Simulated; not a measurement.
# TePt: a prediction, then the measurements

Method: DFT PBE, scalar-relativistic, plane waves, PAW.

Cutoff 420 eV; k points 12×12×12 on the computed 4-atom cell (Γ-centred); Gaussian smearing, width 0.10 eV; no spin polarisation.

Relaxed structure:

```
Te Pt
1.0
     2.00811    1.15938    6.84828
    -2.00811    1.15938    6.84828
     0.00000   -2.31876    6.84828
Te Pt
2 2
Cartesian
  0.0000 0.0000 12.2482
  0.0000 0.0000 8.2966
  0.0000 0.0000 17.8606
  0.0000 0.0000 2.6843
```

| Item | Value |
| --- | --- |
| Space group | R-3m (No. 166) |
| Volume per atom | 161.4 bohr³ |
| Formation energy from the elements' standard states (uncorrected) | -0.334 eV/atom |
| Kohn–Sham band gap | none (metal) |
| Density of states at the Fermi level | 2.0 states/eV per cell |
| Orbital (Löwdin) character within 0.5 eV of the Fermi level | Te 5p 62 %, Pt 5d 28 %, unprojected 6 % |
| Bader charge by site (e) | Te (2 in the cell) 0.37, Pt (2 in the cell) -0.37 |

Spin-orbit coupling is left out, which matters for the bands of heavy elements. The cell holds layers, chains or molecules and no dispersion correction was added, so their binding is poorly described.

**Against measurements.**

Measured lattice constant a of TePt: 3.9612 Å (200 K; “Electronic and topological properties of the van der Waals layered superconductor PtTe”, 2022, arxiv:2203.06655). This calculation gives 4.016 Å (+1.4 %). Against the measured lattice constant c of TePt, 19.815 Å (200 K; “Electronic and topological properties of the van der Waals layered superconductor PtTe”, 2022, arxiv:2203.06655), the calculated 20.545 Å is off by +3.7 %. The calculation is for 0 K without zero-point motion.

It was relaxed from a cell as deposited in COD. Löwdin shares on free-atom orbitals overweight diffuse shells.

Wall time of the runs with 4 atoms in the input, where recorded: PBE single point, 2.3 min; PBE cell relaxation, 3.5 min. They ran on one thread of Arm Neoverse V1. Launch command: `dft run input.yaml --threads 1 --pin off --max-ram 2560MiB --backend cpu --events-out ev --progress --plain --runs-dir out`. This isn't a like-for-like benchmark. The hosts were shared, and the program was a development build.
